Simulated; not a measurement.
Crystal: CuPt.

```
Pt Cu
1.0
     1.36230    0.78652    4.24445
    -1.36230    0.78652    4.24445
     0.00000   -1.57305    4.24445
Pt Cu
1 1
Direct
  0.50000 0.50000 0.50000
  0.00000 0.00000 0.00000
```

The cell comes from a database or a generator and needn't be the stable form of this composition.

Base run:

- Program: an electronic-structure code
- Functional: revPBE
- Potentials or basis: built-in PAW
- Cutoff: 420 eV (not typed: the program's choice for these potentials)
- k mesh: 11 × 11 × 11
- Occupations: fermi-dirac, width 0.05 eV
- Spin: no spin polarisation

Its results: band gap on the k mesh none (metal or under the smearing width); pressure 8.9 GPa.

Problem. The run is repeated on the same cell with these changes: functional from revPBE to RPBE. What comes out?

Solution. Band gap on the k mesh none (metal or under the smearing width); pressure 10.2 GPa.

Caveats: spin-orbit coupling is left out, which moves the levels of the heavy elements; the PAW data sets come from PBE, with cores solved anew for the run's functional, which leaves a small shift of forces and pressure.

Wall-clock times with 2 atoms in the input: revPBE band structure, 9.9 s; RPBE band structure, 11 s. They ran on 2 threads of Intel Xeon at 2.5 GHz (Skylake/Cascade Lake). Each time covers all that its run computed. The hosts were shared, so the times are rough. The program was a development build.
